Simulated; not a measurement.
# Calculated electric field gradients for K3SO4F

The cell is a Materials Project structure (computed, not necessarily an observed phase), taken as it stands.

Space group I4/mcm (No. 140); a = 7.3900, c = 11.0643 Å.

```
site  Wyckoff  site symmetry       x       y       z
  K1       8h           m.2m  0.6930  0.1930  0.0000
  K2       4a            422  0.0000  0.0000  0.7500
   S       4b           -42m  0.0000  0.5000  0.2500
   O      16l            ..m  0.6163  0.8837  0.1712
   F       4c          4/m..  0.0000  0.0000  0.5000
```

One atom of each set is listed; the run and its k-mesh use a cell of 18 atoms with edges of 7.61, 7.61, 7.61 Å.

Level of theory: DFT, r2SCAN, plane waves and PAW, scalar-relativistic, 500 eV cutoff, Γ-centred 5×5×5 k-points, Fermi–Dirac smearing 0.02 eV.

V_zz is the principal component of the electric field gradient with the largest magnitude, η = (V_xx − V_yy)/V_zz and C_Q = eQV_zz/h. ν_Q = 3|C_Q|/[2I(2I − 1)].

³⁹K: I = 3/2, Q = 60.30 mb; 33S: I = 3/2, Q = -69.40 mb; ¹⁷O: I = 5/2, Q = -25.58 mb. Quadrupole moments are those of Pyykkö's year-2017 table.

```
site  atoms                             first shell  C_Q (MHz)     η  ν_Q (MHz)
  K1      4       2 F at 2.68 Å, 6 O at 2.75–3.02 Å      -2.83  0.45       1.42
  K2      2            2 F at 2.77 Å, 8 O at 3.09 Å      -2.07  0.00       1.03
   S      2                           4 O at 1.50 Å      0.393  0.00      0.196
   O      8  1 S at 1.50 Å; also 5 K at 2.75–3.09 Å      -8.44  0.06       1.27
```

An axis of threefold or higher order runs through K2 and S, so V_zz lies along it and η is zero. At O V_zz points along its bond to S (within 2°).

F has no stable isotope with a ground-state quadrupole moment in the table, so these sites are left out.

The largest force is 0.5 eV/Å, so the atoms aren't at the calculated equilibrium and relaxing them would move these values.

Time and hardware: the run behind this (18 atoms in its input) took 27 s of wall time on one thread of AMD EPYC 9R45 (Zen 5). Command: `dft run input.yaml --threads 1 --pin off --max-ram 2560MiB --backend cpu --events-out ev --progress --plain --runs-dir out`. The host was shared, and the program was a development build.
